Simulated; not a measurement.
Runs of the program on MoSe2. The cell holds a slab with vacuum, 12 atoms: a = 3.321 Å, b = 3.321 Å, c = 36.044 Å, α = 90.00°, β = 90.00°, γ = 120.00°.

```tsv
task	level	cell	k mesh	smearing	points for each segment of the path	gap on the mesh (eV)	relaxed volume (Å³/atom)	largest force (eV/Å)
band structure	LDA	as given	9 × 9 × 1	fermi-dirac 0.05 eV	10	1.16	-	0.40
relaxation of cell and atoms	PBEsol	relaxed	7 × 7 × 1	fermi-dirac 0.05 eV	-	1.17	(b)	-
single point	PBE	as given	9 × 9 × 1	gaussian 0.015 eV	-	(a)	-	(c)
relaxation of cell and atoms	PBE	relaxed	9 × 9 × 1	fermi-dirac 0.05 eV	-	1.43	30.82	-
relaxation of cell and atoms	RPBE+D4	relaxed	7 × 7 × 1	fermi-dirac 0.05 eV	-	0.96	25.96	-
```

Alike in all rows: potentials or basis built-in PAW; no spin polarisation; cutoff (eV) 420.

**Question.** Fill in the values left out.

**Answer.** (a) 1.18; (b) 27.19; (c) 0.26.

Caveats: odd divisions of the mesh miss points on the zone boundary, where band edges often lie, so the gap on the mesh can be too wide (some runs); the PAW data sets come from PBE, with cores solved anew for the run's functional, which leaves a small shift of forces and pressure (some runs); the plane-wave basis is chosen anew once the cell has moved, so the energies of steps on either side of that aren't comparable (some runs); without dispersion, layers of such crystals drift apart on relaxing, which shifts levels and gaps (some runs); volumes and pressures include the vacuum (some runs).

A k mesh can miss the band edges, and the runs leave out spin-orbit coupling on Mo, Se.

Wall-clock times with 12 atoms in the input: PBE single point, 5.7 s; LDA band structure, 45 s; RPBE+D4 cell relaxation, 46 s; PBEsol cell relaxation, 46 s; PBE cell relaxation, 1.7 min. They ran on 4 threads of Arm Neoverse V1 or Arm Neoverse V2. Launch command: `dft run input.yaml --threads 4 --pin off --max-ram 11264MiB --backend cpu --events-out ev --progress --plain --runs-dir out`. This isn't a like-for-like benchmark. The hosts were shared with other jobs. The program was a development build.
